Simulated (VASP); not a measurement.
Zr:

```
Zr
1.0
    -1.81000    1.81000    1.81000
     1.81000   -1.81000    1.81000
     1.81000    1.81000   -1.81000
Zr
1
Direct
  0.00000 0.00000 0.00000
```

This isn't the form of Zr at room conditions, which is hcp.

* Program: VASP 6.6.1
* Task: relaxation of cell and atoms
* Functional: PBE0
* Potentials or basis: VASP PAW PBE potentials, release 64 (Zr_sv)
* Cutoff: 600 eV
* k mesh: 5 × 5 × 5
* Occupations: fermi-dirac, width 0.05 eV
* Spin: no spin polarisation

At the start: pressure -5.3 GPa; volume 23.72 Å³/atom.

Task: Where does the relaxation end?

Result: Over 5 steps the energy falls by 21.5 meV/atom and the volume is 22.49 Å³/atom (-5.2 %); space group Im-3m (No. 229, to 0.05 Å).

Step by step:
| step | energy change (eV) | largest force (eV/Å) | pressure (GPa) | volume (Å³) |
| --- | --- | --- | --- | --- |
| 1 | 0.0000 | 0.0000 | -5.32 | 23.72 |
| 2 | 0.0095 | 0.0000 | 7.68 | 21.12 |
| 3 | -0.0215 | 0.0000 | -0.06 | 22.49 |
| 4 | -0.0215 | 0.0000 | 0.04 | 22.47 |
| 5 | -0.0215 | 0.0000 | -0.04 | 22.49 |

Final structure:
```
Zr
1.0
    -1.77811    1.77811    1.77811
     1.77811   -1.77811    1.77811
     1.77811    1.77811   -1.77811
Zr
1
Direct
  0.00000 0.00000 0.00000
```

Caveat: the k mesh is coarse (spacing up to 0.49 Å⁻¹), so the values aren't converged, least of all with exact exchange; the PAW data sets were made with another functional, which shifts forces and pressure a little.

Timing: the PBE0 cell relaxation behind this took 21 min (wall time) on one MPI rank of AMD EPYC 9R45 (Zen 5). Command: `mpirun -np 1 vasp_std > vasp.out`. The host was shared, so the time is rough.
